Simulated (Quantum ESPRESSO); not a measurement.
# TiPbO3 (P4mm) in Quantum ESPRESSO: notebook, part 2 of 4

Quantum ESPRESSO 7.5. Earlier steps stand in the parts before.

## 3. Wannier functions, PBEsol

pw.in reads:

```
&CONTROL
  calculation = 'scf'
  prefix = 'pwscf'
  outdir = './tmp'
  pseudo_dir = './pseudo'
  tprnfor = .true.
  tstress = .true.
  disk_io = 'low'
/
&SYSTEM
  ibrav = 0
  nat = 5
  ntyp = 3
  ecutwfc = 84
  nbnd = 31
  occupations = 'smearing'
  smearing = 'fd'
  degauss = 0.00367493
/
&ELECTRONS
  conv_thr = 1d-09
  electron_maxstep = 120
  mixing_beta = 0.5
/
ATOMIC_SPECIES
Pb   207.2000 Pb.upf
Ti    47.8670 Ti.upf
O     15.9990 O.upf
CELL_PARAMETERS angstrom
   3.8795519000    0.0000000000    0.0000000000
   0.0000000000    3.8795519000    0.0000000000
   0.0000000000    0.0000000000    4.2858876200
ATOMIC_POSITIONS crystal
Pb     0.0000000000    0.0000000000    0.1235879500
Ti     0.5000000000    0.5000000000    0.5825144400
O      0.5000000000    0.5000000000    0.9957823200
O      0.5000000000    0.0000000000    0.4941576500
O      0.0000000000    0.5000000000    0.4941576500
K_POINTS automatic
5 5 5 0 0 0
```

nscf.in reads:

```
&CONTROL
  calculation = 'nscf'
  prefix = 'pwscf'
  outdir = './tmp'
  pseudo_dir = './pseudo'
  disk_io = 'low'
/
&SYSTEM
  ibrav = 0
  nat = 5
  ntyp = 3
  ecutwfc = 84
  nbnd = 24
  occupations = 'smearing'
  smearing = 'fd'
  degauss = 0.00367493
  nosym = .true.
  noinv = .true.
/
&ELECTRONS
  conv_thr = 1d-09
  electron_maxstep = 120
  mixing_beta = 0.5
  diago_full_acc = .true.
/
ATOMIC_SPECIES
Pb   207.2000 Pb.upf
Ti    47.8670 Ti.upf
O     15.9990 O.upf
CELL_PARAMETERS angstrom
   3.8795519000    0.0000000000    0.0000000000
   0.0000000000    3.8795519000    0.0000000000
   0.0000000000    0.0000000000    4.2858876200
ATOMIC_POSITIONS crystal
Pb     0.0000000000    0.0000000000    0.1235879500
Ti     0.5000000000    0.5000000000    0.5825144400
O      0.5000000000    0.5000000000    0.9957823200
O      0.5000000000    0.0000000000    0.4941576500
O      0.0000000000    0.5000000000    0.4941576500
K_POINTS crystal
64
  0.00000000   0.00000000   0.00000000 1.56250000e-02
  0.00000000   0.00000000   0.25000000 1.56250000e-02
  0.00000000   0.00000000   0.50000000 1.56250000e-02
  0.00000000   0.00000000   0.75000000 1.56250000e-02
  0.00000000   0.25000000   0.00000000 1.56250000e-02
  0.00000000   0.25000000   0.25000000 1.56250000e-02
[... 56 lines left out ...]
  0.75000000   0.75000000   0.50000000 1.56250000e-02
  0.75000000   0.75000000   0.75000000 1.56250000e-02
```

pw2wan.in reads:

```
&INPUTPP
  prefix = 'pwscf'
  outdir = './tmp'
  seedname = 'w'
  write_mmn = .true.
  write_amn = .true.
  scdm_proj = .true.
  scdm_entanglement = 'isolated'
/
```

bands.in reads:

```
&CONTROL
  calculation = 'bands'
  prefix = 'pwscf'
  outdir = './tmp'
  pseudo_dir = './pseudo'
  disk_io = 'low'
/
&SYSTEM
  ibrav = 0
  nat = 5
  ntyp = 3
  ecutwfc = 84
  nbnd = 24
  occupations = 'smearing'
  smearing = 'fd'
  degauss = 0.00367493
/
&ELECTRONS
  conv_thr = 1d-08
  electron_maxstep = 120
  mixing_beta = 0.5
  diago_full_acc = .true.
/
ATOMIC_SPECIES
Pb   207.2000 Pb.upf
Ti    47.8670 Ti.upf
O     15.9990 O.upf
CELL_PARAMETERS angstrom
   3.8795519000    0.0000000000    0.0000000000
   0.0000000000    3.8795519000    0.0000000000
   0.0000000000    0.0000000000    4.2858876200
ATOMIC_POSITIONS crystal
Pb     0.0000000000    0.0000000000    0.1235879500
Ti     0.5000000000    0.5000000000    0.5825144400
O      0.5000000000    0.5000000000    0.9957823200
O      0.5000000000    0.0000000000    0.4941576500
O      0.0000000000    0.5000000000    0.4941576500
K_POINTS crystal
118
  0.00000000   0.00000000   0.00000000 1
  0.00000000   0.04166700   0.00000000 1
  0.00000000   0.08333300   0.00000000 1
  0.00000000   0.12500000   0.00000000 1
  0.00000000   0.16666700   0.00000000 1
  0.00000000   0.20833300   0.00000000 1
[... 110 lines left out ...]
  0.50000000   0.50000000   0.45454500 1
  0.50000000   0.50000000   0.50000000 1
```

w.win reads:

```
num_wann = 18
num_bands = 18
auto_projections = true
num_iter = 400
conv_tol = 1.0d-9
conv_window = 4
num_print_cycles = 40
fermi_energy = 10.8942
bands_plot = true
write_hr = true
mp_grid = 4 4 4
exclude_bands = 1-4,23-24
begin unit_cell_cart
ang
  3.8795519000   0.0000000000   0.0000000000
  0.0000000000   3.8795519000   0.0000000000
  0.0000000000   0.0000000000   4.2858876200
end unit_cell_cart
begin atoms_frac
Pb   0.0000000000   0.0000000000   0.1235879500
Ti   0.5000000000   0.5000000000   0.5825144400
O    0.5000000000   0.5000000000   0.9957823200
O    0.5000000000   0.0000000000   0.4941576500
O    0.0000000000   0.5000000000   0.4941576500
end atoms_frac
begin kpoint_path
G   0.0000000000   0.0000000000   0.0000000000  X   0.0000000000   0.5000000000   0.0000000000
X   0.0000000000   0.5000000000   0.0000000000  M   0.5000000000   0.5000000000   0.0000000000
M   0.5000000000   0.5000000000   0.0000000000  G   0.0000000000   0.0000000000   0.0000000000
G   0.0000000000   0.0000000000   0.0000000000  Z   0.0000000000   0.0000000000   0.5000000000
Z   0.0000000000   0.0000000000   0.5000000000  R   0.0000000000   0.5000000000   0.5000000000
R   0.0000000000   0.5000000000   0.5000000000  A   0.5000000000   0.5000000000   0.5000000000
A   0.5000000000   0.5000000000   0.5000000000  Z   0.0000000000   0.0000000000   0.5000000000
X   0.0000000000   0.5000000000   0.0000000000  R   0.0000000000   0.5000000000   0.5000000000
M   0.5000000000   0.5000000000   0.0000000000  A   0.5000000000   0.5000000000   0.5000000000
end kpoint_path
bands_num_points = 12
begin kpoints
  0.00000000   0.00000000   0.00000000
  0.00000000   0.00000000   0.25000000
  0.00000000   0.00000000   0.50000000
  0.00000000   0.00000000   0.75000000
  0.00000000   0.25000000   0.00000000
  0.00000000   0.25000000   0.25000000
[... 56 lines left out ...]
  0.75000000   0.75000000   0.50000000
  0.75000000   0.75000000   0.75000000
end kpoints
```

Potentials or basis: PseudoDojo 0.4.1 SR PBEsol standard.

The run is started by

```sh
$ OMP_NUM_THREADS=1 pw.x -in pw.in > pw.out
$ OMP_NUM_THREADS=1 pw.x -in nscf.in > nscf.out
$ wannier90.x -pp w
$ OMP_NUM_THREADS=1 pw2wannier90.x -in pw2wan.in > pw2wan.out
$ wannier90.x w
$ OMP_NUM_THREADS=1 pw.x -in bands.in > bands.out
```

pw.out:

```text
This program is part of the open-source Quantum ESPRESSO suite
     for quantum simulation of materials; please cite
[... 9 lines left out ...]
     --------------------
     sticks:   dense  smooth     PW     G-vecs:    dense   smooth      PW
     Sum        1441    1441    405                45239    45239    6789

     Using Slab Decomposition

     bravais-lattice index     =            0
     lattice parameter (alat)  =       7.3313  a.u.
     unit-cell volume          =     435.3119 (a.u.)^3
     number of atoms/cell      =            5
     number of atomic types    =            3
     number of electrons       =        44.00
     number of Kohn-Sham states=           31
     kinetic-energy cutoff     =      84.0000  Ry
     charge density cutoff     =     336.0000  Ry
     scf convergence threshold =      1.0E-09
     mixing beta               =       0.5000
     number of iterations used =            8  plain     mixing
     Exchange-correlation= PBESOL
                           (   1   4  10   8   0   0   0)

     celldm(1)=   7.331291  celldm(2)=   0.000000  celldm(3)=   0.000000
     celldm(4)=   0.000000  celldm(5)=   0.000000  celldm(6)=   0.000000

     crystal axes: (cart. coord. in units of alat)
               a(1) = (   1.000000   0.000000   0.000000 )
               a(2) = (   0.000000   1.000000   0.000000 )
               a(3) = (   0.000000   0.000000   1.104738 )

     reciprocal axes: (cart. coord. in units 2 pi/alat)
               b(1) = (  1.000000  0.000000  0.000000 )
               b(2) = (  0.000000  1.000000  0.000000 )
               b(3) = (  0.000000  0.000000  0.905192 )

     PseudoPot. # 1 for Pb read from file:
     Pb.upf
     Pseudo is Norm-conserving + core correction, Zval = 14.0
     Generated using ONCVPSP code by D. R. Hamann
     Using radial grid of 1678 points,  6 beta functions with:
                l(1) =   0
                l(2) =   0
                l(3) =   1
                l(4) =   1
                l(5) =   2
                l(6) =   2

     PseudoPot. # 2 for Ti read from file:
     Ti.upf
     Pseudo is Norm-conserving + core correction, Zval = 12.0
     Generated using ONCVPSP code by D. R. Hamann
     Using radial grid of 1586 points,  6 beta functions with:
                l(1) =   0
                l(2) =   0
                l(3) =   1
                l(4) =   1
                l(5) =   2
                l(6) =   2

     PseudoPot. # 3 for O  read from file:
     O.upf
     Pseudo is Norm-conserving + core correction, Zval =  6.0
     Generated using ONCVPSP code by D. R. Hamann
     Using radial grid of  936 points,  5 beta functions with:
                l(1) =   0
                l(2) =   0
                l(3) =   1
                l(4) =   1
                l(5) =   2

     atomic species   valence    mass     pseudopotential
     Pb               14.00   207.20000     Pb( 1.00)
     Ti               12.00    47.86700     Ti( 1.00)
     O                 6.00    15.99900     O ( 1.00)

      8 Sym. Ops. (no inversion) found

   Cartesian axes

     site n.     atom                  positions (alat units)
         1        Pb     tau(   1) = (   0.0000000   0.0000000   0.1365323  )
         2        Ti     tau(   2) = (   0.5000000   0.5000000   0.6435257  )
         3        O      tau(   3) = (   0.5000000   0.5000000   1.1000784  )
         4        O      tau(   4) = (   0.5000000   0.0000000   0.5459146  )
         5        O      tau(   5) = (   0.0000000   0.5000000   0.5459146  )

     number of k points=    18  Fermi-Dirac smearing, width (Ry)=  0.0037
                       cart. coord. in units 2pi/alat
        k(    1) = (   0.0000000   0.0000000   0.0000000), wk =   0.0160000
        k(    2) = (   0.0000000   0.0000000   0.1810384), wk =   0.0320000
        k(    3) = (   0.0000000   0.0000000   0.3620769), wk =   0.0320000
        k(    4) = (   0.0000000   0.2000000   0.0000000), wk =   0.0640000
        k(    5) = (   0.0000000   0.2000000   0.1810384), wk =   0.1280000
        k(    6) = (   0.0000000   0.2000000   0.3620769), wk =   0.1280000
[... 10 lines left out ...]
        k(   17) = (   0.4000000   0.4000000   0.1810384), wk =   0.1280000
        k(   18) = (   0.4000000   0.4000000   0.3620769), wk =   0.1280000

     Dense  grid:    45239 G-vectors     FFT dimensions: (  45,  45,  48)

     Initial potential from superposition of free atoms

     starting charge      43.9966, renormalised to      44.0000
     Starting wfcs are   31 randomized atomic wfcs

     Self-consistent Calculation

     iteration #  1     ecut=    84.00 Ry     beta= 0.50
     Davidson diagonalization with overlap
     ethr =  1.00E-02,  avg # of iterations =  4.5

     total energy              =    -357.69838808 Ry
     estimated scf accuracy    <       1.82215167 Ry

     iteration #  2     ecut=    84.00 Ry     beta= 0.50
     Davidson diagonalization with overlap
     ethr =  4.14E-03,  avg # of iterations =  2.0

     total energy              =    -357.21616128 Ry
     estimated scf accuracy    <       6.40097648 Ry

     iteration #  3     ecut=    84.00 Ry     beta= 0.50
     Davidson diagonalization with overlap
     ethr =  4.14E-03,  avg # of iterations =  2.0

     total energy              =    -358.44057473 Ry
     estimated scf accuracy    <       0.33851617 Ry

     iteration #  4     ecut=    84.00 Ry     beta= 0.50
     Davidson diagonalization with overlap
     ethr =  7.69E-04,  avg # of iterations =  1.4

     total energy              =    -358.43585870 Ry
     estimated scf accuracy    <       0.11081663 Ry

     iteration #  5     ecut=    84.00 Ry     beta= 0.50
     Davidson diagonalization with overlap
     ethr =  2.52E-04,  avg # of iterations =  2.4
[... 29 lines left out ...]
     total energy              =    -358.43591994 Ry
     estimated scf accuracy    <       0.00000381 Ry

     iteration # 10     ecut=    84.00 Ry     beta= 0.50
     Davidson diagonalization with overlap
     ethr =  8.66E-09,  avg # of iterations =  1.3

     total energy              =    -358.43592043 Ry
     estimated scf accuracy    <       0.00000004 Ry

     iteration # 11     ecut=    84.00 Ry     beta= 0.50
     Davidson diagonalization with overlap
     ethr =  9.40E-11,  avg # of iterations =  3.3

     total energy              =    -358.43592045 Ry
     estimated scf accuracy    <       0.00000002 Ry

     iteration # 12     ecut=    84.00 Ry     beta= 0.50
     Davidson diagonalization with overlap
     ethr =  4.92E-11,  avg # of iterations =  1.0

     End of self-consistent calculation

          k = 0.0000 0.0000 0.0000 (  5659 PWs)   bands (ev):

   -46.3546 -22.8553 -22.7185 -22.7185  -7.8329  -6.8072  -6.5333  -5.2664
    -5.2664  -5.2153  -5.1559  -5.0265   3.8661   6.2030   6.2030   6.7118
     7.7206   7.7206   8.1624   8.1831   8.7950   8.7950  11.9187  13.2234
    13.2234  14.4870  14.7541  16.0344  17.7476  17.7476  19.6158

          k = 0.0000 0.0000 0.1810 (  5652 PWs)   bands (ev):

   -46.3545 -22.8631 -22.7183 -22.7183  -7.7355  -6.7837  -6.5209  -5.2725
    -5.2725  -5.2148  -5.1554  -5.0560   3.3934   6.1880   6.1880   6.9671
     7.6955   7.6955   8.1408   8.1902   8.8315   8.8315  11.9181  13.4299
    13.4299  14.4937  14.8182  15.3949  17.4407  17.4407  20.0098

          k = 0.0000 0.0000 0.3621 (  5656 PWs)   bands (ev):

   -46.3543 -22.8756 -22.7179 -22.7179  -7.5646  -6.7438  -6.5103  -5.2823
    -5.2823  -5.2139  -5.1550  -5.1056   2.8452   6.1517   6.1517   6.5209
     7.6900   7.6900   8.0745   8.8745   8.8745   9.2508  11.9173  13.1528
    13.7814  13.7814  14.5034  16.2264  16.9680  16.9680  20.7784

          k = 0.0000 0.2000 0.0000 (  5643 PWs)   bands (ev):

   -46.3540 -22.8542 -22.7431 -22.7176  -7.6545  -6.7842  -6.5109  -5.2936
    -5.2642  -5.2324  -5.1350  -5.0006   3.4586   6.1121   6.3550   6.4227
     7.7689   8.0201   8.1842   8.2308   8.2959   8.7719  12.5013  12.8428
    13.2686  14.6719  15.1281  15.6533  16.5415  17.3836  20.4727

          k = 0.0000 0.2000 0.1810 (  5666 PWs)   bands (ev):
[... 76 lines left out ...]
          k = 0.4000 0.4000 0.0000 (  5659 PWs)   bands (ev):

   -46.3516 -22.8489 -22.7797 -22.7796  -6.8984  -6.6881  -6.6507  -5.2655
    -5.2065  -5.0760  -4.9842  -4.9616   2.4393   5.4753   5.9519   6.6127
     6.8163   7.1125   7.4959   8.0841   8.6866   9.4747  13.1669  13.3066
    13.4096  14.1290  15.0914  15.5081  16.0824  17.0892  22.3081

          k = 0.4000 0.4000 0.1810 (  5647 PWs)   bands (ev):

   -46.3515 -22.8564 -22.7793 -22.7793  -6.8523  -6.7152  -6.6313  -5.2484
    -5.2032  -5.0471  -4.9390  -4.9388   2.6070   5.4241   5.6917   5.7255
     6.2763   7.2454   7.8843   8.3939   8.4528   9.4728  13.1885  13.3611
    13.5547  14.8802  15.3816  15.8299  16.3923  17.0816  22.3950

          k = 0.4000 0.4000 0.3621 (  5649 PWs)   bands (ev):

   -46.3513 -22.8684 -22.7788 -22.7788  -6.8332  -6.7566  -6.5378  -5.2207
    -5.1992  -5.0131  -4.8896  -4.8659   2.9410   5.0116   5.1685   5.3823
     6.1734   6.4739   7.0301   9.0938   9.1504   9.4674  13.3184  13.4078
    13.7161  15.9383  16.1003  16.3668  16.6639  17.0831  21.3284

     the Fermi energy is    10.9022 ev

!    total energy              =    -358.43592045 Ry
     estimated scf accuracy    <          1.2E-10 Ry
     smearing contrib. (-TS)   =      -0.00000000 Ry
     internal energy E=F+TS    =    -358.43592045 Ry

     The total energy is F=E-TS. E is the sum of the following terms:
     one-electron contribution =     -89.20209136 Ry
     hartree contribution      =      72.81297437 Ry
     xc contribution           =     -81.62135908 Ry
     ewald contribution        =    -260.42544438 Ry

     convergence has been achieved in  12 iterations

     Forces acting on atoms (cartesian axes, Ry/au):

     atom    1 type  1   force =     0.00000000    0.00000000    0.00093945
     atom    2 type  2   force =     0.00000000    0.00000000    0.00669380
     atom    3 type  3   force =     0.00000000    0.00000000   -0.01083766
     atom    4 type  3   force =     0.00000000    0.00000000    0.00160220
     atom    5 type  3   force =     0.00000000    0.00000000    0.00160220

     Total force =     0.012972     Total SCF correction =     0.000024

     Computing stress (Cartesian axis) and pressure

          total   stress  (Ry/bohr**3)                   (kbar)     P=      -26.68
  -0.00018216   0.00000000   0.00000000          -26.80        0.00        0.00
   0.00000000  -0.00018216   0.00000000            0.00      -26.80        0.00
   0.00000000   0.00000000  -0.00017977            0.00        0.00      -26.45

=------------------------------------------------------------------------------=
   JOB DONE.
=------------------------------------------------------------------------------=
```

Wall time 8.3 min (1 thread of Arm Neoverse V2, shared host); peak memory 0.29 GiB.

What came out:

| Item | Value |
| --- | --- |
| Free energy | -4876.7691 eV |
| Pressure | -2.7 GPa |
| Largest force | 0.279 eV/Å |
| Band gap along the path | 1.74 eV, indirect (least direct gap 2.40 eV) |
| Total Wannier spread | 15.77 Å² over 18 functions |
| RMS miss of the Wannier bands | 0.005 eV |

Forces in eV/Å, atoms in the order of the input:
```
Pb   0.000  0.000  0.024
Ti   0.000  0.000  0.172
O    0.000  0.000 -0.279
O    0.000  0.000  0.041
O    0.000  0.000  0.041
```

Levels at the corners of the path, in eV from the valence-band top:
| point | band 19 | band 20 | band 21 | band 22 | band 23 | band 24 |
| --- | --- | --- | --- | --- | --- | --- |
| Γ | -2.02 | -2.00 | -1.39 | -1.39 | 1.74 | 3.04 |
| X | -2.28 | -2.17 | -1.92 | 0.00 | 2.90 | 3.18 |
| M | -2.86 | -2.21 | -1.96 | -0.52 | 3.06 | 3.36 |
| Γ | -2.02 | -2.00 | -1.39 | -1.39 | 1.74 | 3.04 |
| Z | -2.12 | -1.30 | -1.30 | -0.66 | 1.74 | 2.64 |
| R | -2.78 | -2.04 | -1.09 | -0.94 | 3.02 | 3.58 |
| A | -3.81 | -0.88 | -0.88 | -0.54 | 3.26 | 3.26 |
| Z | -2.12 | -1.30 | -1.30 | -0.66 | 1.74 | 2.64 |
| X | -2.28 | -2.17 | -1.92 | 0.00 | 2.90 | 3.18 |
| R | -2.78 | -2.04 | -1.09 | -0.94 | 3.02 | 3.58 |
| M | -2.86 | -2.21 | -1.96 | -0.52 | 3.06 | 3.36 |
| A | -3.81 | -0.88 | -0.88 | -0.54 | 3.26 | 3.26 |

Wannier functions:
```tsv
function	nearest atom	distance (Å)	spread (Å²)	on-site energy from the reference level (eV)
1	3 O	0.32	0.82	-8.17
2	5 O	0.35	0.99	-6.64
3	5 O	0.35	0.99	-6.64
4	4 O	0.35	0.99	-6.63
5	4 O	0.35	0.99	-6.63
6	3 O	0.50	0.88	-8.03
7	3 O	0.30	1.03	-6.15
8	4 O	0.40	0.85	-8.03
9	5 O	0.40	0.85	-8.02
10	5 O	0.40	0.85	-8.02
11	4 O	0.40	0.85	-8.02
12	3 O	0.30	1.03	-6.16
13	1 Pb	0.02	0.62	-15.66
14	1 Pb	0.03	0.64	-15.47
15	1 Pb	0.05	0.73	-14.77
16	1 Pb	0.01	0.60	-15.75
17	1 Pb	0.01	0.74	-14.54
18	1 Pb	0.09	1.34	-9.60
```

Parts of the spread (Å²): invariant 14.05, diagonal 0.006, off-diagonal 1.71, total 15.77. Against the direct bands the interpolation misses by 5 meV (root mean square) and 54 meV at most, for states up to 1 eV over the reference level.

Caveat: spin-orbit coupling is left out, which moves the levels of the heavy elements; the Wannier minimisation didn't converge.

(Continued in part 3 of 4.)
